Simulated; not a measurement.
The system is GdAg.

```
Gd Ag
1.0
     3.65300    0.00000    0.00000
     0.00000    3.65300    0.00000
     0.00000    0.00000    3.65300
Gd Ag
1 1
Direct
  0.50000 0.50000 0.50000
  0.00000 0.00000 0.00000
```

Base run:

| Property | Result |
| --- | --- |
| Program | unnamed code |
| Functional | PBEsol |
| Potentials or basis | all-electron LAPW, scalar-relativistic |
| Cutoff | 203 eV |
| Density cutoff | 812 eV |
| Basis error allowed | 0.001 eV/atom |
| k mesh | 7 × 7 × 7 |
| Occupations | fermi-dirac, width 0.05 eV |
| Spin | collinear spin, ferromagnetic start |
| Starting moments | [7.0, 0.0] μB |

Its results: pressure -2.1 GPa; net moment 7.29 μB per cell; site moments Gd +7.10; Ag +0.06 μB.

**Question.** After a change of settings the same cell gave: pressure -2.2 GPa; net moment 7.15 μB per cell; site moments Gd +7.03; Ag +0.02 μB. Which change was it?
A. hubbard terms from none to Ag d U = 4 eV, Gd f U = 4 eV
B. k mesh from 7 × 7 × 7 to 5 × 5 × 5
C. functional from PBEsol to LDA

**Answer.** B.

Caveats: an open f shell can end in a state above the lowest; the k mesh is thin for a metal, which can move the energy by tens of meV per atom (some runs).

Not every run made on this cell is shown here.

Cost: 8 timed runs behind this (inputs of 2 atoms) needed 22 to 75 s of wall time each (median 52 s), on 2 threads of various Arm Neoverse and Intel Xeon processors. Among them: LDA band structure, 22 s; PBEsol single point (2 runs), 23 to 42 s each; PBEsol band structure, 34 s. This isn't a like-for-like benchmark. The hosts were shared, and the program was a development build.
